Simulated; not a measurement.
# K2MgH4, a database entry at a rescaled volume

```xyz
7
Lattice="0.0000 4.0130 0.0000 4.0130 0.0000 0.0000 2.0065 2.0065 -6.7572" Properties=species:S:1:pos:R:3 pbc="T T T"
Mg    0.0000    0.0000    0.0000
K     2.0065    2.0065   -2.0096
K     4.0130    4.0130   -4.7476
H     2.0065    2.0065   -4.7679
H     4.0130    4.0130   -1.9893
H     0.0000    2.0065    0.0000
H     2.0065    0.0000    0.0000
```

The numbers come from plane-wave PAW DFT: PBE, no spin polarisation, 420 eV, 7×7×7 Γ-centred k points, fermi-dirac occupations (width 0.1 eV). Nothing was relaxed.

Problem. Is the cell too large or too small?

Solution. The pressure is 0.5 GPa (compression positive), so with the atoms held at these fractions the cell is close to zero pressure.

Problem. What do density and ELF say about some of the short contacts?

Solution. Mg–H at 1.99 Å: least valence density 0.20 e/Å³ and ELF 0.08 there, a closed-shell (ionic or weak) contact. K–H at 2.76 Å: least valence density 0.08 e/Å³ and ELF 0.06 there, a closed-shell (ionic or weak) contact. These are pseudo-fields; inside the PAW spheres they differ from the all-electron ones.

Problem. What is the formation energy?

Solution. -0.25 eV an atom against the elements' usual phases (free molecules for gases, crystals otherwise, with no correction for O₂ or N₂), so it is bound against them; other compounds may still compete. Relaxing would lower it.

Problem. Which atom feels the largest force, and which way?

Solution. The largest is on K3 (and as large on other atoms): 0.21 eV/Å, components (0.00, 0.00, -0.21). It makes 180° with the line to a nearest neighbour, H5 at 2.76 Å, pointing away from it.

Problem. How is the charge shared?

Solution. Bader charges in e: K +0.76, Mg +1.60, H -0.78. In the mean Mg gives up most and H takes most.

Problem. Is there a gap, and of what kind?

Solution. The gap is 3.39 eV, indirect (the least direct gap found is 3.82 eV).

Origin: a database entry at a rescaled volume.

Cost: the run behind this (7 atoms in its input) took 77 s (wall time) on one thread (processor not recorded). The program was a development build.
